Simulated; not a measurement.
The cell is COD entry 1010429, as deposited and not checked against the literature; nothing was relaxed. It is an old determination, and later ones may differ.

Rb₂S: DFT, PBE, PAW with the program's default frozen-core files, scalar-relativistic.

```yaml
crystal:
  lattice:
    - [0.0, 3.825, 3.825]
    - [3.825, 0.0, 3.825]
    - [3.825, 3.825, 0.0]
  atoms:
    - { symbol: Rb, position: [0.25, 0.25, 0.25] }
    - { symbol: Rb, position: [0.75, 0.75, 0.75] }
    - { symbol: S, position: [0.0, 0.0, 0.0] }
kpoints:
  mp_grid: { grid: [6, 6, 6] }
  band_path:
    path:
      - [0.0, 0.0, 0.0]
      - [0.5, 0.0, 0.5]
      - [0.625, 0.25, 0.625]
      - [0.375, 0.375, 0.75]
      - [0.0, 0.0, 0.0]
      - [0.5, 0.5, 0.5]
      - [0.5, 0.25, 0.75]
      - [0.5, 0.0, 0.5]
    npoints: 8
scf:
  occupations: { method: fermi_dirac, width: 0.01 }
hamiltonian:
  xc: pbe
  pseudopotentials: { kind: paw }
output:
  forces: true
  stress: true
  eigenvalues: true
  efg: { contact_densities: true }
  populations: true
  bader: true
  dos: { projected: true, de: 0.2, e_range: [-14, 8] }
```

Output:

```
Rb: output.efg is read without spin–orbit coupling, which moves field gradients at and beside such atoms by some per cent and up to a factor of two; PAW files take it under magnetization.noncollinear and magnetization.spin_orbit
Engine: dft
Pseudopotentials: kind: paw
Pseudopotential: Rb, paw, valence charge 9, recommended cutoff 420 eV (normal)
Pseudopotential: S, paw, valence charge 6, recommended cutoff 420 eV (normal)
Functional definition: PBE
  parameter kappa = 0.804
  parameter beta = 0.06672455060314922
  exchange = pbe_x(kappa = kappa, mu = beta*pi^2/3)
  correlation = pbe_c(beta = beta)
Crystal: 3 atoms, lattice volume = 111.924 Å³
Basis set: ecut = 420 eV, 2133 PW (Γ), exchange–correlation on 80×80×80 points (8 copies of the dense FFT grid, shifted against one another)
Bands: 16, of which v1, the nominal top of the filled ones, is band 12 counted from 1 (11 counted from 0)
Symmetry: 48 space group operations
Space group: Fm-3m (ITA 225), of the structure as read, at distance tolerance 4.8e-5 Å
k-points: 16 of 216
Non-local potential: Rb, projectors of the file, l = 0: 3, l = 1: 2, l = 2: 2
Non-local potential: S, projectors of the file, l = 0: 2, l = 1: 2, l = 2: 2
PAW form: soft (Blöchl's): semilocal exchange-correlation on the pseudo side does not see the compensation charge
PAW one-centre angular grid: Rb, 110 points (default); XC on 64 Gauss nodes
PAW one-centre angular grid: S, 110 points (default); XC on 64 Gauss nodes
Initial density: superposition of atomic densities (neutral atoms: chi_scale 0, normalization atom), corrected by the library's trained network
Initial wavefunctions: pseudopotential atomic-orbital guess
Functional: x = pbe(κ = 0.804, μ = 0.2195149727645171), c = pbe(β = 0.06672455060314922)
SCF iter   1: F=—  HF=-7439.777038 eV  |F-HF|=—  |Δ(HF+E_count)|=         —  Δρ=2.45e-4  dr2=1.28e-4  ethr=1.77e-3  ⟨swp⟩=8.5  Hψ=1588  notcnv=0
preconditioner: auto → none  [insulator: Δε(μ)=2.110 eV  Ē_g=12.170 eV  σ=0.010 eV  W_gap=1.00  n_scr=14 (ndim 8)  ℏωp=15.7 eV  f_vac=0.123  D(μ)=0.00/eV (n_scr^D=0)  ε∞_Penn≈2.7]
SCF iter   2: F=—  HF=-7439.777611 eV  |F-HF|=—  |Δ(HF+E_count)|=   5.73e-4  Δρ=1.19e-4  dr2=1.02e-5  ethr=5.33e-7  ⟨swp⟩=3.4  Hψ=828  notcnv=0
SCF iter   3: F=—  HF=-7439.777687 eV  |F-HF|=—  |Δ(HF+E_count)|=   7.59e-5  Δρ=5.96e-5  dr2=2.75e-6  ethr=4.25e-8  ⟨swp⟩=2.0  Hψ=461  notcnv=0
SCF iter   4: F=—  HF=-7439.777720 eV  |F-HF|=—  |Δ(HF+E_count)|=   3.32e-5  Δρ=1.87e-5  dr2=5.94e-7  ethr=1.15e-8  ⟨swp⟩=2.6  Hψ=485  notcnv=0
iter 5 did not close the SCF: its close was put off for the readings that it lacked (scf_convergence_deferred on its scf_iter line)
SCF iter   5: F=-7439.777721 eV  HF=-7439.777720 eV  |F-HF|=1.49e-7  |Δ(HF+E_count)|=   5.10e-7  Δρ=4.93e-6  dr2=2.55e-8  ethr=2.48e-9  ⟨swp⟩=2.0  Hψ=322  notcnv=0
SCF iter   6: F=-7439.777721 eV  HF=-7439.777721 eV  |F-HF|=2.83e-10  |Δ(HF+E_count)|=   1.90e-7  Δρ=1.02e-6  dr2=1.16e-9  ethr=1.06e-10  ⟨swp⟩=3.3  Hψ=1168  notcnv=0
SCF 1 converged in 6 iterations: F = -7439.777721 eV  dr2 = 1.16e-9
  greatest PAW one-centre occupation: 0.974 electrons in one spin orbital (limit 2), on the Rb atom at site 1 (counted from 0), in its partial waves of l = 0
NSCF: frozen V_eff on 57 k-points
SCF converged after 6 iterations
Free energy (F): -7439.777721 eV
Harris-Foulkes:  -7439.777721 eV  (|F-HF|=2.83e-10)
Internal energy: -7439.777721 eV  (E = F + TS)
E sigma→0 (E₀):  -7439.777721 eV
Fermi energy:    4.596281 eV
--- Per-component energies (eV) ---
  E_band       = -164.446017
  E_kinetic    = 494.196375
  E_local      = -1266.584487  (includes V_loc(G=0)·N_el)
  E_nonlocal   = 374.834269
  E_hartree    = 337.949476
  E_xc         = -360.353997
  E_vxc        = -363.985479  (∫ρ·V_xc dr)
  E_paw        = -5836.264884  (= ΣΔE_a)
  E_vpaw       = -78.805462  (= ΣTr[D̂ρ^β])
  E_aug_tail   = -0.000000  (compensation charges beyond the density's cutoff)
  E_ewald      = -1183.554473
  E_smearing   = -0.000000  (= −TS)
  E_closure    = 0.000000  (closes the sum)
  Σ components = -7439.777721   (vs F -7439.777721, Δ=0.00e0)
--- Forces (eV/Å), atoms counted from 1 ---
  atom   1  Rb    -0.00000000     0.00000000     0.00000000
  atom   2  Rb     0.00000000     0.00000000    -0.00000000
  atom   3  S     -0.00000000    -0.00000000     0.00000000
  max |Σ_I F_I| component: 3.24e-17 eV/Å
--- Stress (GPa, compression-positive) ---
        1.300237       0.000000       0.000000
        0.000000       1.300237      -0.000000
        0.000000       0.000000       1.300237
  P = ⅓ Tr σ = 1.3002 GPa (13.002 kbar)
--- PAW observables at the nuclei: V_zz in 10²¹ V/m², potentials from the cell's mean, atoms counted from 1 ---
  atom   1  Rb V_zz =    -0.000000   η = 0.0000   by run symmetry: forbidden
            electrostatic potential = -5303.521613 V   contact ρ = 361974.844840 e/Å³
  atom   2  Rb V_zz =    -0.000000   η = 0.0000   by run symmetry: forbidden
            electrostatic potential = -5303.521613 V   contact ρ = 361974.844840 e/Å³
  atom   3  S  V_zz =    -0.000000   η = 0.0000   by run symmetry: forbidden
            electrostatic potential = -1632.186173 V   contact ρ = 19765.654098 e/Å³
--- Band table (eV; the first three rows and the last of 16) ---
  k-point 0: bands = ["-22.6697", "-22.5337", "-6.9504", "-6.9504", "-6.9504", "-6.5282", "-6.5282", "-6.5282", "-6.1726", "3.0932", "3.0932", "3.0932", "5.6410", "8.2195", "8.2195", "10.3144"]
  k-point 1: bands = ["-22.6602", "-22.5424", "-6.9608", "-6.9273", "-6.9273", "-6.7651", "-6.5619", "-6.5619", "-5.9176", "3.0020", "3.1508", "3.1508", "6.1857", "8.3426", "8.3426", "9.7302"]
  k-point 2: bands = ["-22.6345", "-22.5665", "-7.1436", "-6.8609", "-6.8609", "-6.8222", "-6.6496", "-6.6496", "-5.6674", "2.9722", "3.2706", "3.2706", "7.1746", "8.6807", "8.6807", "9.0507"]
  k-point 15: bands = ["-22.6105", "-22.5880", "-7.5403", "-7.1104", "-6.9273", "-6.6202", "-6.4413", "-6.4115", "-5.5762", "2.9164", "3.3272", "3.5199", "6.8815", "8.5316", "9.0213", "9.8897"]
--- Löwdin populations: 3 sites ---
  site symbol       q [e]
     0     Rb      8.2827
     1     Rb      8.2827
     2      S      7.2555
  spilling = 0.007462 (of n_electrons = 24.000000)
--- Bader charges: 3 sites ---
  site symbol  charge [e]  shift [e]
     0     Rb      0.7398     0.0000
     1     Rb      0.7398     0.0000
     2      S     -1.4797     0.0000
  estimated error of the sums over rays = 9.2e-5 e
```

populations.tsv:

```
# site	symbol	l	j	q
# orbitals = lowdin
# n_electrons = 24.000000
# spilling = 0.007462
0	Rb	0_4S	-	1.951690
0	Rb	0_5S	-	0.355807
0	Rb	1_4P	-	5.975220
1	Rb	0_4S	-	1.951690
1	Rb	0_5S	-	0.355807
1	Rb	1_4P	-	5.975220
2	S	0_3S	-	1.843941
2	S	1_3P	-	5.411542
```

bader_charges.tsv:

```
# site	symbol	x_ang	y_ang	z_ang	partial_charge_e	electrons	volume_ang3	relative_density_drop	shared_charge_e	partial_wave_shift_e
# quadrature_error_electrons = 9.2e-5
0	Rb	1.9125	1.9125	1.9125	0.73984	36.26016	30.31	-	0.73984	0.00000
1	Rb	5.7375	5.7375	5.7375	0.73984	36.26016	30.31	-	0.73984	0.00000
2	S	0.0000	0.0000	0.0000	-1.47967	17.47967	43.53	-	-1.47967	0.00000
```

Time and hardware: the run behind this (3 atoms in its input) took 17 s of wall time on one thread (processor not recorded). The program was a development build.
